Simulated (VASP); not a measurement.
EuMn2P2:

```
CELL_PARAMETERS angstrom
4.14300 0.00000 0.00000
-2.07150 3.58794 0.00000
0.00000 0.00000 7.03400
ATOMIC_POSITIONS crystal
Eu 0.00000 0.00000 0.00000
P 0.33333 0.66667 0.26000
P 0.66667 0.33333 0.74000
Mn 0.33333 0.66667 0.62000
Mn 0.66667 0.33333 0.38000
```

Base run:

- Program: VASP 6.6.1
- Functional: PBE
- Potentials or basis: VASP PAW PBE potentials, release 64 (Eu, P, Mn_pv)
- Cutoff: 520 eV
- k mesh: 6 × 6 × 3
- Occupations: fermi-dirac, width 0.1 eV
- Spin: collinear spin, typed start
- Starting moments: [7.0, 0.0, 0.0, 4.5, 4.5] μB
- Hubbard terms: Eu f U = 6.7 eV, Mn d U = 7.0 eV

Its results: band gap on the k mesh none (metal or under the smearing width); pressure 7.9 GPa; net moment 16.90 μB per cell; site moments Eu +6.76; P -0.05; Mn +4.61 μB; largest force 0.648 eV/Å.

**Question.** The run is repeated on the same cell with these changes: further incar settings from ALGO = Fast; EDIFF = 1e-06; NBANDS = 38 to ALGO = Normal; EDIFF = 1e-06; NBANDS = 38; moments at the start from [7.0, 0.0, 0.0, 4.5, 4.5] to [7.0, 0.0, 0.0, -4.5, 4.5]. What comes out?

**Answer.** Band gap on the k mesh 0.36 eV, indirect (least direct gap 1.25 eV); pressure 6.8 GPa; net moment 7.00 μB per cell; site moments Eu +6.72; P -0.05, -0.00; Mn -4.59, +4.58 μB; largest force 0.423 eV/Å.

Caveats: spin-orbit coupling is left out, which moves the levels of the heavy elements; an odd mesh through Γ misses points on the zone boundary, where band edges often lie (some runs).

Timing: of two timed runs behind this (PBE+U single point; inputs of 5 atoms), the shorter took 3.1 min of wall time and the longer 9.6 min, on one MPI rank of Intel Xeon 6975P-C (Granite Rapids). Launch command: `mpirun -np 1 vasp_std > vasp.out`. The hosts were shared with other jobs, which can slow a run.
